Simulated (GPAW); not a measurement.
# PtS2 (P-3m1) in GPAW: further runs, part 2 of 2

GPAW 26.7.0. The steps go on from the part before.

## (3) Relaxation of cell and atoms, BLYP+D3(BJ)

run.py

```python
from ase.calculators.mixing import SumCalculator
from ase.filters import FrechetCellFilter
from ase.io import read, write
from ase.optimize import BFGS
from dftd3.ase import DFTD3
from gpaw import GPAW, PW, setup_paths

setup_paths.insert(0, '.')

atoms = read('POSCAR')

calc = GPAW(mode=PW(600),
            xc='BLYP',
            kpts={'size': (9, 9, 5), 'gamma': True},
            occupations={'name': 'fermi-dirac', 'width': 0.05},
            nbands=26,
            convergence={'density': 1e-05, 'forces': 0.0001},
            eigensolver='davidson',
            maxiter=150,
            txt='gpaw.txt')
atoms.calc = SumCalculator([calc, DFTD3(method='blyp', damping='d3bj')])
opt = BFGS(FrechetCellFilter(atoms), trajectory='relax.traj', logfile='-')
done = opt.run(fmax=0.01, steps=40)
calc.write('gs.gpw')
write('result.traj', atoms)
print('Converged:', done)
print('Cell:', atoms.cell.cellpar().round(4))
print('Volume:', round(atoms.get_volume(), 4))
print(atoms.get_scaled_positions().round(5))
```

POSCAR

```
PtS2
1.0
    3.5432000000      0.0000000000      0.0000000000
   -1.7716000000      3.0685012107      0.0000000000
    0.0000000000      0.0000000000      5.0388000000
Pt S
1 2
Direct
    0.0000000000      0.0000000000      0.0000000000
    0.6666666667      0.3333333333      0.7730000000
    0.3333333333      0.6666666667      0.2270000000
```

Potentials or basis: PAW data sets generated in the run's folder for this functional, pw.

Run with:

```sh
$ gpaw-setup -f BLYP Pt S
$ OMP_NUM_THREADS=1 python run.py
```

It converged, with:

- Free energy: -16.2856 eV
- Relaxed volume: 17.31 Å³/atom
- Relaxed cell: a = 3.603 Å, b = 3.603 Å, c = 4.618 Å, α = 90.00°, β = 90.00°, γ = 120.00°
- Space group after relaxing (to 0.05 Å): P-3m1 (No. 164)
- Energy gained by relaxing: 97.0 meV/atom
- Ionic steps: 15
- Pressure after relaxing: 0.0 GPa
- Band gap on the k mesh: none (metal or under the smearing width)
- Dispersion energy per atom: -0.994 eV

Step by step:
| step | energy change (eV) | largest force (eV/Å) | pressure (GPa) | volume (Å³) |
| --- | --- | --- | --- | --- |
| 1 | 0.0000 | 1.8665 | 10.03 | 54.78 |
| 2 | -0.1265 | 1.2225 | 5.10 | 55.69 |
| 3 | -0.2117 | 0.3178 | -1.30 | 56.92 |
| 4 | -0.2173 | 0.1814 | -2.04 | 56.93 |
| 5 | -0.2270 | 0.0085 | -2.71 | 56.57 |
| 6 | -0.2401 | 0.1844 | -2.67 | 55.60 |
| 7 | -0.2517 | 0.2499 | -1.47 | 54.18 |
| 8 | -0.2583 | 0.1696 | 0.01 | 53.26 |
| 9 | -0.2635 | 0.0369 | 1.15 | 52.77 |
| 10 | -0.2696 | 0.0919 | 1.89 | 52.43 |
| 11 | -0.2792 | 0.2045 | 2.22 | 51.98 |
| 12 | -0.2874 | 0.1862 | 1.55 | 51.68 |
| 13 | -0.2904 | 0.0858 | 0.53 | 51.79 |
| 14 | -0.2910 | 0.0134 | 0.03 | 51.91 |
| 15 | -0.2911 | 0.0002 | -0.01 | 51.92 |

Final structure:
```cif
data_structure
_symmetry_space_group_name_H-M 'P 1'
_symmetry_Int_Tables_number 1
_cell_length_a 3.6030
_cell_length_b 3.6030
_cell_length_c 4.6179
_cell_angle_alpha 90.000
_cell_angle_beta 90.000
_cell_angle_gamma 120.000
_cell_volume 51.92
loop_
_atom_site_label
_atom_site_type_symbol
_atom_site_fract_x
_atom_site_fract_y
_atom_site_fract_z
_atom_site_occupancy
Pt1 Pt 0.00000 0.00000 0.00000 1
S1 S 0.66667 0.33333 0.73488 1
S2 S 0.33333 0.66667 0.26512 1
```

Levels at points of the mesh, in eV from the Fermi level:
| k point | band 12 | band 13 | band 14 | band 15 | band 16 | band 17 |
| --- | --- | --- | --- | --- | --- | --- |
| (0.00, 0.00, 0.00) | -1.49 | -1.49 | 0.18 | 1.02 | 1.02 | 3.84 |

Caveat: the real-space grid changes only in steps as the cell moves; pairwise dispersion overbinds metals, which lowers pressure and volume. Spin-orbit coupling is left out, which matters for the levels of Pt.

## (4) Relaxation of cell and atoms, BLYP+D4

run.py

```python
from ase import Atoms
from ase.calculators.mixing import SumCalculator
from ase.filters import FrechetCellFilter
from ase.io import write
from ase.optimize import BFGS
from dftd4.ase import DFTD4
from gpaw import GPAW, PW, setup_paths

setup_paths.insert(0, '.')

atoms = Atoms(['Pt', 'S', 'S'],
              cell=[[3.5432, 0.0, 0.0],
                    [-1.7716, 3.0685012107, 0.0],
                    [0.0, 0.0, 5.0388]],
              scaled_positions=[[0.0, 0.0, 0.0],
                                [0.6666666667, 0.3333333333, 0.773],
                                [0.3333333333, 0.6666666667, 0.227]],
              pbc=True)

calc = GPAW(mode=PW(600),
            xc='BLYP',
            kpts={'size': (9, 9, 5), 'gamma': True},
            occupations={'name': 'fermi-dirac', 'width': 0.05},
            nbands=26,
            convergence={'density': 1e-05, 'forces': 0.0001},
            eigensolver='davidson',
            maxiter=150,
            txt='gpaw.txt')
atoms.calc = SumCalculator([calc, DFTD4(method='blyp')])
opt = BFGS(FrechetCellFilter(atoms), trajectory='relax.traj', logfile='-')
done = opt.run(fmax=0.02, steps=40)
calc.write('gs.gpw')
write('result.traj', atoms)
print('Converged:', done)
print('Cell:', atoms.cell.cellpar().round(4))
print('Volume:', round(atoms.get_volume(), 4))
print(atoms.get_scaled_positions().round(5))
```

Run with:

```sh
$ gpaw-setup -f BLYP Pt S
$ OMP_NUM_THREADS=1 python run.py
```

Results (log left out):

- Free energy: -16.0131 eV
- Relaxed volume: 17.68 Å³/atom
- Relaxed cell: a = 3.608 Å, b = 3.608 Å, c = 4.704 Å, α = 90.00°, β = 90.00°, γ = 120.00°
- Space group after relaxing (to 0.05 Å): P-3m1 (No. 164)
- Energy gained by relaxing: 90.2 meV/atom
- Ionic steps: 15
- Pressure after relaxing: 0.0 GPa
- Band gap on the k mesh: none (metal or under the smearing width)
- Dispersion energy per atom: -0.881 eV

Step by step:
| step | energy change (eV) | largest force (eV/Å) | pressure (GPa) | volume (Å³) |
| --- | --- | --- | --- | --- |
| 1 | 0.0000 | 1.8608 | 11.11 | 54.78 |
| 2 | -0.1356 | 1.1936 | 5.87 | 55.78 |
| 3 | -0.2225 | 0.2872 | -0.73 | 57.18 |
| 4 | -0.2263 | 0.1601 | -1.47 | 57.24 |
| 5 | -0.2309 | 0.0344 | -1.97 | 57.07 |
| 6 | -0.2383 | 0.1098 | -2.07 | 56.41 |
| 7 | -0.2452 | 0.1773 | -1.32 | 55.37 |
| 8 | -0.2492 | 0.1307 | -0.18 | 54.55 |
| 9 | -0.2518 | 0.0420 | 0.68 | 54.12 |
| 10 | -0.2552 | 0.0561 | 1.33 | 53.78 |
| 11 | -0.2608 | 0.1527 | 1.77 | 53.34 |
| 12 | -0.2668 | 0.1719 | 1.49 | 52.93 |
| 13 | -0.2696 | 0.0949 | 0.66 | 52.88 |
| 14 | -0.2704 | 0.0225 | 0.09 | 53.01 |
| 15 | -0.2705 | 0.0010 | -0.01 | 53.03 |

Final structure:
```yaml
crystal:
  lattice:
    - [3.60812, -0.00002, -0.00014]
    - [-1.80408, 3.12471, 0.00014]
    - [-0.00019, 0.00011, 4.70387]
  atoms:
    - { symbol: Pt, position: [0.00000, 0.00000, 0.00000] }
    - { symbol: S, position: [0.66665, 0.33335, 0.73884] }
    - { symbol: S, position: [0.33335, 0.66665, 0.26116] }
```

Levels at points of the mesh, in eV from the Fermi level:
| k point | band 12 | band 13 | band 14 | band 15 | band 16 | band 17 |
| --- | --- | --- | --- | --- | --- | --- |
| (0.00, 0.00, 0.00) | -1.49 | -1.49 | 0.08 | 1.10 | 1.10 | 3.96 |

Caveat: the real-space grid changes only in steps as the cell moves; pairwise dispersion overbinds metals, which lowers pressure and volume. Spin-orbit coupling is left out, which matters for the levels of Pt.

## (5) Summary

| level | potentials or basis | optimizer | fmax | eigensolver | gap on the mesh (eV) | pressure (GPa) | relaxed volume (Å³/atom) |
| --- | --- | --- | --- | --- | --- | --- | --- |
| PBE | GPAW PAW data sets (gpaw-data 1.2.1), pw | FIRE | 0.05 eV/Å | - | 1.20 | 0.0 | 21.03 |
| BLYP+D3(BJ) | PAW data sets generated in the run's folder for this functional, pw | BFGS | 0.01 eV/Å | davidson | none | 0.0 | 17.31 |
| BLYP+D4 | PAW data sets generated in the run's folder for this functional, pw | BFGS | 0.02 eV/Å | davidson | none | 0.0 | 17.68 |

Alike in all rows: task relaxation of cell and atoms; no spin polarisation; cell relaxed; k mesh 9 × 9 × 5; cutoff (eV) 600; smearing fermi-dirac 0.05 eV.

Caveats: the real-space grid changes only in steps as the cell moves; pairwise dispersion overbinds metals, which lowers pressure and volume (some runs); the volume moved by over 15 % at a fixed basis, so the end points are rough (some runs); spin-orbit coupling is left out, which moves the levels of the heavy elements (some runs); an odd mesh through Γ misses points on the zone boundary, where band edges often lie (some runs); this functional lacks dispersion, which binds the layers, so the pressure and a relaxed spacing across them are unreliable, and here the layers came unbound (some runs); the volume moved by +15 % from the deposited cell, more than functionals usually miss (some runs).

Absolute energies hang on the potentials; compare differences alone.
